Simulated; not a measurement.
# ZnS (F-43m): notebook

Runs on ZnS. Level: LDA. Tasks: single point, equation of state.

All numbers are computed with an electronic-structure code; they aren't measurements. Logs are shortened: lines on timing, memory, paths and dates and some standing lists are left out, and cuts for length are marked.

## Step 1: The crystal as given

It takes space group F-43m (No. 216, cubic). Conventional cell: a = 5.404 Å, b = 5.404 Å, c = 5.404 Å, α = 90.00°, β = 90.00°, γ = 90.00°. Zn (site symmetry -43m) is surrounded by 4 S at 2.34 Å. S (site symmetry -43m) has 4 Zn at 2.34 Å as nearest neighbours.

## Step 2: Single point, LDA, 18.54 Å³/atom (volume scaled by 0.94)

File input.yaml:

```yaml
crystal:
  lattice:
    - [0.0, 2.6468416657, 2.6468416657]
    - [2.6468416657, 0.0, 2.6468416657]
    - [2.6468416657, 2.6468416657, 0.0]
  atoms:
    - { symbol: Zn, position: [0.75, 0.75, 0.75] }
    - { symbol: S, position: [0.0, 0.0, 0.0] }
kpoints:
  mp_grid: { grid: [9, 9, 9] }
scf:
  occupations: { method: fermi_dirac, width: 0.05 }
hamiltonian:
  xc: lda
  pseudopotentials: { kind: all_electron, lapw: { basis_error: 0.001 } }
output:
  forces: true
  stress: true
  eigenvalues: true
```

Potentials or basis: all-electron LAPW, scalar-relativistic.

Launch:

```bash
> dft run input.yaml --threads 1 --pin off --max-ram 3072MiB --backend cpu --events-out ev --progress --plain --runs-dir out
```

Output:

```text
Warning: RAYON_NUM_THREADS=1 ignored (pool sized by the plan → 1); use --threads N
LAPW: plane waves up to 8.818 Å⁻¹, error target 1.0e-3 eV per atom; small_component_spin mean_spin; S in spheres of 1.019 Å, 14 of its electrons in bands, Dirac shells []; Zn in spheres of 1.273 Å, 20 of its electrons in bands, Dirac shells [] (how accurate: hamiltonian.pseudopotentials.lapw.basis_error, Limitations)
Engine: dft, x86_64-unknown-linux-gnu
Pseudopotentials: kind: all_electron
Pseudopotential: Zn, LAPW, valence charge 20, lapw/all_electron/scalar/gaussian/Zn, Koelling and Harmon's equation, gaussian nucleus
Pseudopotential: S, LAPW, valence charge 14, lapw/all_electron/scalar/gaussian/S, Koelling and Harmon's equation, gaussian nucleus
Functional definition: SPW92
  exchange = slater_x
  correlation = pw_c
Crystal: 2 atoms, lattice volume = 37.086 Å³
Basis set: ecut = 296.2637222003725 eV, 411 PW (Γ), exchange–correlation at level 2
Bands: 21, of which v1, the nominal top of the filled ones, is band 17 counted from 1 (16 counted from 0)
Symmetry: 24 space group operations
Space group: F-43m (ITA 216), of the structure as read, at distance tolerance 3.3e-5 Å
k-points: 35 of 729 (time reversal used)
Non-local potential: Zn, projectors of the file, none
Non-local potential: S, projectors of the file, none
Initial density: superposition of atomic densities (chi_scale 0.1, normalization cell, long waves kept (reshape's long-wave potential 0.00 eV rms))
Initial wavefunctions: plane waves of lowest kinetic energy (no species holds an atomic orbital)
Functional: x = slater, c = lda
iter 1 solved again at ethr=2.69e-3 eV; its pass at ethr=1.00e-1 eV (dr2=9.16e-1 eV) is discarded
SCF iter   1: F=—  HF=-59632.680601 eV  |F-HF|=—  |Δ(HF+E_count)|=         —  Δρ=4.04e-2  dr2=9.18e-1  ethr=2.69e-3  ⟨swp⟩=2.0  Hψ=5011  notcnv=0
preconditioner: auto → none  [insulator: Δε(μ)=2.404 eV  Ē_g=11.852 eV  σ=0.050 eV  W_gap=1.00  n_scr=14 (ndim 8)  ℏωp=25.9 eV  f_vac=0.087  D(μ)=0.00/eV (n_scr^D=0)  ε∞_Penn≈5.8]
iter 2 solved again at ethr=1.62e-4 eV; its pass at ethr=2.69e-3 eV (dr2=5.52e-2 eV) is discarded
SCF iter   2: F=—  HF=-59632.368693 eV  |F-HF|=—  |Δ(HF+E_count)|=   3.12e-1  Δρ=1.39e-2  dr2=5.51e-2  ethr=1.62e-4  ⟨swp⟩=2.0  Hψ=3850  notcnv=0
SCF iter   3: F=—  HF=-59632.247562 eV  |F-HF|=—  |Δ(HF+E_count)|=   1.21e-1  Δρ=7.96e-3  dr2=1.49e-2  ethr=1.62e-4  ⟨swp⟩=3.0  Hψ=2263  notcnv=0
SCF iter   4: F=—  HF=-59632.236821 eV  |F-HF|=—  |Δ(HF+E_count)|=         —  Δρ=3.59e-3  dr2=3.05e-3  ethr=4.38e-5  ⟨swp⟩=2.0  Hψ=2004  notcnv=0
the basis was enlarged: its passes take 716.4 KiB over the memory plan, 1 of 1 planned eigensolver slots
SCF iter   5: F=—  HF=-59632.235787 eV  |F-HF|=—  |Δ(HF+E_count)|=   1.03e-3  Δρ=4.96e-4  dr2=4.95e-5  ethr=8.98e-6  ⟨swp⟩=2.0  Hψ=2003  notcnv=0
SCF iter   6: F=—  HF=-59632.235778 eV  |F-HF|=—  |Δ(HF+E_count)|=   8.67e-6  Δρ=4.47e-5  dr2=3.64e-7  ethr=1.46e-7  ⟨swp⟩=2.0  Hψ=2003  notcnv=0
SCF iter   7: F=-59632.235778 eV  HF=-59632.235778 eV  |F-HF|=6.60e-9  |Δ(HF+E_count)|=   7.77e-8  Δρ=3.74e-6  dr2=3.11e-9  ethr=1.07e-9  ⟨swp⟩=2.4  Hψ=2020  notcnv=0
SCF 1 converged in 7 iterations: F = -59632.235778 eV  dr2 = 3.11e-9
SCF converged after 7 iterations
Free energy (F): -59632.235778 eV
Harris-Foulkes:  -59632.235778 eV  (|F-HF|=6.60e-9)
Internal energy: -59632.235778 eV  (E = F + TS)
E sigma→0 (E₀):  -59632.235778 eV
Fermi energy:    9.073082 eV
--- Per-component energies (eV) ---
  E_band       = -1860.703248
  E_kinetic    = 60548.770131
  E_xc         = -2541.780619
  E_electrostatic = -117639.225290  (all electrons and nuclei)
  E_smearing   = -0.000000  (= −TS)
  E_closure    = 0.000000  (closes the sum)
  E_atoms      = -59624.036302  (free atoms, spherical and without spin; not in F)
  Σ components = -59632.235778   (vs F -59632.235778, Δ=0.00e0)
  Basis errors (estimates in eV, not in F): energy 4.5e-4 per atom: plane waves 4.2e-4 (2.5e-4 summed), levels above the bands 4.7e-68, relativity 3.4e-9, radial functions 3.0e-5, core shells 1.4e-10; eigenvalues (radial functions only) 9.5e-7; not estimated: angular momenta, meshes, grids; target (lapw.basis_error) 1.0e-3; muffin-tin radii S 1.019 Å, Zn 1.273 Å
--- Forces (eV/Å), atoms counted from 1 ---
  atom   1  Zn    -0.00000000     0.00000000     0.00000000
  atom   2  S      0.00000000    -0.00000000     0.00000000
  max |Σ_I F_I| component: 1.85e-17 eV/Å
--- Stress (GPa, compression-positive) ---
        0.163576      -0.000000      -0.000000
       -0.000000       0.163576       0.000000
       -0.000000       0.000000       0.163576
  P = ⅓ Tr σ = 0.1636 GPa (1.636 kbar)
--- Band table (eV; the first three rows and the last of 35) ---
  k-point 0: bands = ["-195.8326", "-141.5251", "-141.5251", "-141.5251", "-116.3256", "-70.9591", "-70.9591", "-70.9591", "-5.6091", "1.2192", "1.2192", "1.2192", "1.7772", "1.7772", "7.9683", "7.9683", "7.9683", "10.1033", "14.1394", "14.1394", "14.1394"]
  k-point 1: bands = ["-195.8326", "-141.5251", "-141.5251", "-141.5251", "-116.3256", "-70.9591", "-70.9591", "-70.9591", "-5.5038", "1.2151", "1.2381", "1.2381", "1.7753", "1.7753", "6.9611", "7.8333", "7.8333", "10.8319", "14.0687", "14.3638", "14.3638"]
  k-point 2: bands = ["-195.8326", "-141.5251", "-141.5251", "-141.5251", "-116.3256", "-70.9592", "-70.9591", "-70.9591", "-5.2178", "1.2331", "1.2824", "1.2824", "1.7763", "1.7763", "5.3212", "7.5237", "7.5237", "11.3891", "14.5738", "14.7519", "14.7519"]
  k-point 34: bands = ["-195.8326", "-141.5251", "-141.5251", "-141.5251", "-116.3256", "-70.9593", "-70.9592", "-70.9592", "-4.1980", "1.3437", "1.5083", "1.6854", "1.7593", "2.1847", "3.0366", "4.7235", "5.3051", "13.3601", "13.9648", "15.2902", "16.8744"]
```

Wall time 10 s (1 thread of AMD EPYC 7R43 (Zen 3), shared host); peak memory 0.31 GiB.

Results:

- Free energy: -59632.2358 eV
- Pressure: 0.2 GPa
- Band gap on the k mesh: 2.13 eV, direct

## Step 3: Single point, LDA, 18.94 Å³/atom (volume scaled by 0.96)

Edit input.yaml of step 2 so:

```diff
@@ -2,5 +2,5 @@
   lattice:
-    - [0.0, 2.6468416657, 2.6468416657]
-    - [2.6468416657, 0.0, 2.6468416657]
-    - [2.6468416657, 2.6468416657, 0.0]
+    - [0.0, 2.6654820099, 2.6654820099]
+    - [2.6654820099, 0.0, 2.6654820099]
+    - [2.6654820099, 2.6654820099, 0.0]
   atoms:
```

Potentials or basis: all-electron LAPW, scalar-relativistic.

Launch:

```bash
> dft run input.yaml --threads 1 --pin off --max-ram 3072MiB --backend cpu --events-out ev --progress --plain --runs-dir out
```

Run time: 9.8 s. Hardware: 1 thread of AMD EPYC 7R43 (Zen 3), shared host; peak memory 0.3 GiB.

Results (log left out):

* Free energy: -59632.2322 eV
* Pressure: -1.6 GPa
* Band gap on the k mesh: 2.04 eV, direct

## Step 4: Single point, LDA, 19.33 Å³/atom (volume scaled by 0.98)

Edit input.yaml of step 3 so:

```diff
@@ -2,5 +2,5 @@
   lattice:
-    - [0.0, 2.6654820099, 2.6654820099]
-    - [2.6654820099, 0.0, 2.6654820099]
-    - [2.6654820099, 2.6654820099, 0.0]
+    - [0.0, 2.6838652254, 2.6838652254]
+    - [2.6838652254, 0.0, 2.6838652254]
+    - [2.6838652254, 2.6838652254, 0.0]
   atoms:
```

Launch:

```bash
> dft run input.yaml --threads 1 --pin off --max-ram 3072MiB --backend cpu --events-out ev --progress --plain --runs-dir out
```

Wall time 9.5 s (1 thread of AMD EPYC 7R43 (Zen 3), shared host); peak memory 0.3 GiB.

The run converged. Its results:

```
Free energy            : -59632.2204 eV
Pressure               : -3.1 GPa
Band gap on the k mesh : 1.95 eV, direct
```

## Step 5: Single point, LDA, 19.73 Å³/atom

Edit input.yaml of step 4 so:

```diff
@@ -2,5 +2,5 @@
   lattice:
-    - [0.0, 2.6838652254, 2.6838652254]
-    - [2.6838652254, 0.0, 2.6838652254]
-    - [2.6838652254, 2.6838652254, 0.0]
+    - [0.0, 2.702, 2.702]
+    - [2.702, 0.0, 2.702]
+    - [2.702, 2.702, 0.0]
   atoms:
```

Launch:

```bash
> dft run input.yaml --threads 1 --pin off --max-ram 3072MiB --backend cpu --events-out ev --progress --plain --runs-dir out
```

It took 10 s on 1 thread of AMD EPYC 7R43 (Zen 3), shared host; peak memory 0.31 GiB.

The run converged. Its results:

| Property | Result |
| --- | --- |
| Free energy | -59632.2014 eV |
| Pressure | -4.5 GPa |
| Band gap on the k mesh | 1.86 eV, direct |

## Step 6: Single point, LDA, 20.12 Å³/atom (volume scaled by 1.02)

Edit input.yaml of step 5 so:

```diff
@@ -2,5 +2,5 @@
   lattice:
-    - [0.0, 2.702, 2.702]
-    - [2.702, 0.0, 2.702]
-    - [2.702, 2.702, 0.0]
+    - [0.0, 2.7198945612, 2.7198945612]
+    - [2.7198945612, 0.0, 2.7198945612]
+    - [2.7198945612, 2.7198945612, 0.0]
   atoms:
```

Potentials or basis: all-electron LAPW, scalar-relativistic.

Launch:

```bash
> dft run input.yaml --threads 1 --pin off --max-ram 3072MiB --backend cpu --events-out ev --progress --plain --runs-dir out
```

Run time: 9.8 s. Hardware: 1 thread of AMD EPYC 7R43 (Zen 3), shared host; peak memory 0.31 GiB.

Results (log left out):

```yaml
Free_energy: -59632.1759 eV
Pressure: -5.8 GPa
Band_gap_on_the_k_mesh: 1.77 eV, direct
```

## Step 7: Single point, LDA, 20.52 Å³/atom (volume scaled by 1.04)

Edit input.yaml of step 6 so:

```diff
@@ -2,5 +2,5 @@
   lattice:
-    - [0.0, 2.7198945612, 2.7198945612]
-    - [2.7198945612, 0.0, 2.7198945612]
-    - [2.7198945612, 2.7198945612, 0.0]
+    - [0.0, 2.7375567091, 2.7375567091]
+    - [2.7375567091, 0.0, 2.7375567091]
+    - [2.7375567091, 2.7375567091, 0.0]
   atoms:
```

Launch:

```bash
> dft run input.yaml --threads 1 --pin off --max-ram 3072MiB --backend cpu --events-out ev --progress --plain --runs-dir out
```

Wall time 9.5 s (1 thread of AMD EPYC 7R43 (Zen 3), shared host); peak memory 0.29 GiB.

Results (log left out):

```yaml
Free_energy: -59632.1447 eV
Pressure: -6.9 GPa
Band_gap_on_the_k_mesh: 1.69 eV, direct
```

## Step 8: Single point, LDA, 20.91 Å³/atom (volume scaled by 1.06)

Edit input.yaml of step 7 so:

```diff
@@ -2,5 +2,5 @@
   lattice:
-    - [0.0, 2.7375567091, 2.7375567091]
-    - [2.7375567091, 0.0, 2.7375567091]
-    - [2.7375567091, 2.7375567091, 0.0]
+    - [0.0, 2.7549938462, 2.7549938462]
+    - [2.7549938462, 0.0, 2.7549938462]
+    - [2.7549938462, 2.7549938462, 0.0]
   atoms:
```

Launch:

```bash
> dft run input.yaml --threads 1 --pin off --max-ram 3072MiB --backend cpu --events-out ev --progress --plain --runs-dir out
```

It took 9.9 s on 1 thread of AMD EPYC 7R43 (Zen 3), shared host; peak memory 0.31 GiB.

It converged, with:

- Free energy: -59632.1083 eV
- Pressure: -7.9 GPa
- Band gap on the k mesh: 1.61 eV, direct

## Step 9: Equation of state, LDA

Potentials or basis: all-electron LAPW, scalar-relativistic.

This step only gathers the single runs of the series.

What came out:

- Equilibrium volume: 18.58 Å³/atom (rough: see the caveat)
- Bulk modulus: 87 GPa (rough)

Energy against volume, from the lowest point:
| volume (Å³/atom) | energy (meV/atom) |
| --- | --- |
| 18.543 | 0.00 |
| 18.938 | 1.81 |
| 19.332 | 7.69 |
| 19.727 | 17.20 |
| 20.121 | 29.94 |
| 20.516 | 45.55 |
| 20.910 | 63.73 |

Caveat: the minimum lies near or beyond the end of the volumes run.
